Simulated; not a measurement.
# CuSe2: a scan of the volume

The task, for CuSe2: follow energy and moments against volume.

Method: DFT PBE, scalar-relativistic, plane waves, PAW.

1 further run of the same task is left out (set aside as unsound or not needed).

### Step 1. Starting point

It takes space group Pnnm (No. 58, orthorhombic). Conventional cell: a = 5.023 Å, b = 6.196 Å, c = 3.747 Å, α = 90.00°, β = 90.00°, γ = 90.00°. Cu (site symmetry 2/m) has 6 Se at 2.56 Å as nearest neighbours. Around Se (site symmetry m) lie 1 Se at 2.33 Å and 3 Cu at 2.56 Å.

Coordinates:

```
CELL_PARAMETERS angstrom
5.02260 0.00000 0.00000
0.00000 6.19570 0.00000
0.00000 0.00000 3.74680
ATOMIC_POSITIONS crystal
Cu 0.00000 0.00000 0.00000
Cu 0.50000 0.50000 0.50000
Se 0.18350 0.38490 0.00000
Se 0.81650 0.61510 0.00000
Se 0.68350 0.11510 0.50000
Se 0.31650 0.88490 0.50000
```

Source of the structure: the Crystallography Open Database. It is taken as it stands there.

### Step 2. The base input

The input, input.yaml:

```yaml
crystal:
  lattice:
    - [5.0226, 0.0, 0.0]
    - [0.0, 6.1957, 0.0]
    - [0.0, 0.0, 3.7468]
  atoms:
    - { symbol: Cu, position: [0.0, 0.0, 0.0] }
    - { symbol: Cu, position: [0.5, 0.5, 0.5] }
    - { symbol: Se, position: [0.1835, 0.3849, 0.0] }
    - { symbol: Se, position: [0.8165, 0.6151, 0.0] }
    - { symbol: Se, position: [0.6835, 0.1151, 0.5] }
    - { symbol: Se, position: [0.3165, 0.8849, 0.5] }
basis:
  ecutwfc: 420
kpoints:
  mp_grid: { grid: [8, 6, 10] }
hamiltonian:
  xc: pbe
scf:
  occupations: { method: gaussian, width: 0.1 }
output:
  forces: true
  stress: true
  eigenvalues: true
  populations: true
  write_density: true
  write_potential: true
  elf: true
  volumetric_format: npy
```

Its results, from an earlier run: -5854.5257 eV/atom at zero smearing, pressure 2.44 GPa, largest force 0.370 eV/Å, no gap on the mesh, in 7 SCF cycles and 79 s.

### Step 3. V/V0 = 1.06, start: large parallel starting moments

The input, input.yaml:

```yaml
crystal:
  lattice:
    - [5.1211073619, 0.0, 0.0]
    - [0.0, 6.3172151639, 0.0]
    - [0.0, 0.0, 3.8202853231]
  atoms:
    - { symbol: Cu, position: [0.0, 0.0, 0.0], spin: 2.5 }
    - { symbol: Cu, position: [0.5, 0.5, 0.5], spin: 2.5 }
    - { symbol: Se, position: [0.1835, 0.3849, 0.0] }
    - { symbol: Se, position: [0.8165, 0.6151, 0.0] }
    - { symbol: Se, position: [0.6835, 0.1151, 0.5] }
    - { symbol: Se, position: [0.3165, 0.8849, 0.5] }
basis:
  ecutwfc: 420
kpoints:
  mp_grid: { grid: [8, 6, 10] }
hamiltonian:
  xc: pbe
scf:
  occupations: { method: gaussian, width: 0.1 }
  lower_state_search: "off"
output:
  forces: true
  stress: true
  eigenvalues: true
  populations: true
magnetization:
  spin_polarized: true
```

On the command line:

```
dft run input.yaml --threads 1 --pin off --max-ram 2560MiB --backend cpu --events-out ev --progress --plain --runs-dir out
```

### Step 4. V/V0 = 1.12, start: large parallel starting moments

Changes to input.yaml since step 3:

```diff
@@ -2,5 +2,5 @@
   lattice:
-    - [5.1211073619, 0.0, 0.0]
-    - [0.0, 6.3172151639, 0.0]
-    - [0.0, 0.0, 3.8202853231]
+    - [5.2159641752, 0.0, 0.0]
+    - [0.0, 6.4342271414, 0.0]
+    - [0.0, 0.0, 3.8910473802]
   atoms:
```

### Step 5. V/V0 = 1.2, start: large parallel starting moments

Changes to input.yaml since step 4:

```diff
@@ -2,5 +2,5 @@
   lattice:
-    - [5.2159641752, 0.0, 0.0]
-    - [0.0, 6.4342271414, 0.0]
-    - [0.0, 0.0, 3.8910473802]
+    - [5.3373089296, 0.0, 0.0]
+    - [0.0, 6.5839136971, 0.0]
+    - [0.0, 0.0, 3.981569127]
   atoms:
@@ -26,2 +26,6 @@
   populations: true
+  write_density: true
+  write_potential: true
+  elf: true
+  volumetric_format: npy
 magnetization:
```

### Step 6. V/V0 = 1.3, start: large parallel starting moments

Changes to input.yaml since step 5:

```diff
@@ -2,5 +2,5 @@
   lattice:
-    - [5.3373089296, 0.0, 0.0]
-    - [0.0, 6.5839136971, 0.0]
-    - [0.0, 0.0, 3.981569127]
+    - [5.4816298945, 0.0, 0.0]
+    - [0.0, 6.7619428856, 0.0]
+    - [0.0, 0.0, 4.0892308543]
   atoms:
@@ -26,6 +26,2 @@
   populations: true
-  write_density: true
-  write_potential: true
-  elf: true
-  volumetric_format: npy
 magnetization:
```

(Steps that only read results are left out.)

What results come out of these runs, taken together? Wanted: lowest point, start “large parallel starting moments”.

The runs gave:

```
                                             quantity        value
lowest point, start “large parallel starting moments”  V/V0 = 1.06
```

**Reading.** For the start “large parallel starting moments” the lowest point lies at V/V0 = 1.06, the smallest volume tried; all points are expanded cells, and the minimum lies below them. From this start no run keeps a moment; that shows where this start leads, and other orders were not tried at these volumes. The listed cell is far from this method's equilibrium (2.4 GPa, forces up to 0.37 eV/Å), so its values are not those of the relaxed crystal.

Cost: 5 of the runs behind this (PBE single point; inputs of 6 atoms) needed 79 s to 5.4 min of wall time each (median 4.8 min), on one thread of Arm Neoverse V1. The hosts were shared with other jobs. The program was a development build.
